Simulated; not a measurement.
**V2O3: Electric field gradients**

The cell is a COD entry, taken as it stands.

```xyz
10
Lattice="4.3048 -2.5013 0.0000 4.3048 2.5013 0.0000 -3.0176 0.0000 4.6499" Properties=species:S:1:pos:R:3 pbc="T T T"
V     0.6108    1.2057    4.4332
V     3.4725    1.2057    2.5416
V     4.9812   -1.2057    0.2167
V     2.1196   -1.2057    2.1082
O     6.5397   -0.4753    1.1067
O     0.5611   -0.4753    1.2183
O    -0.9477    0.4753    3.5432
O     5.0309    0.4753    3.4316
O     2.0416    0.3352    3.4874
O     3.5504   -0.3352    1.1625
```

Atom numbers follow the list; atoms alike are taken as one site, whose name carries the number of the first.

The numbers come from a DFT calculation (PBE, plane waves and PAW, scalar-relativistic, collinear spin, 420 eV cutoff, Γ-centred 9×9×8 k-points, Fermi–Dirac smearing 0.05 eV). Start moments as typed (μB): 2 on each V, none on the rest.

Conventions: |V_zz| ≥ |V_yy| ≥ |V_xx|, η = (V_xx − V_yy)/V_zz, C_Q = eQV_zz/h. Directions are in the Cartesian axes of the cell vectors above, for the atom listed; none is given where the gradient is under 0.02 or η is above 0.95.

```json
{"site": "V", "first atom": "1", "first shell": "6 O at 1.92–2.09 Å", "V_zz (10²¹ V/m²)": "2.76", "η": "0.77", "direction of V_zz (x, y, z)": "-0.02 -0.51 0.86"}
{"site": "O5", "first atom": "5", "first shell": "4 V at 1.94–2.09 Å", "V_zz (10²¹ V/m²)": "-3.24", "η": "0.21", "direction of V_zz (x, y, z)": "0.52 0.68 -0.52"}
{"site": "O9", "first atom": "9", "first shell": "4 V at 1.92–2.07 Å", "V_zz (10²¹ V/m²)": "-3.41", "η": "0.13", "direction of V_zz (x, y, z)": "0.89 0.00 0.45"}
```

At this cell the principal stresses reach 5 GPa in size with PBE, which can matter for small gradients. The largest force is 0.8 eV/Å, so the atoms aren't at the calculated equilibrium and relaxing them would move these values. Runs of this kind can end above the lowest electronic state. The run finds no gap above 0.1 eV (a metal, or nearly one), so the gradients can move by 10 % or more with the k-mesh. Semilocal functionals can leave a metal where correlation in the d or f shell opens a gap in the real compound, and that would change the values at and beside V. Measured V2O3 orders antiferromagnetically, but in this run all moments are parallel, as the start or the cell imposes: fields and spin densities carried over to other atoms belong to this order alone, and gaps, moments and gradients can differ too.

Hardware: 4 threads of Intel Xeon Platinum 8488C (Sapphire Rapids) (x86_64; 16 cores open to the job, memory cap 8.0 GiB, no GPU), a shared host with a load of 0.3 a core. Wall time 43 s, CPU time 2.5 min, peak memory 1.7 GiB.
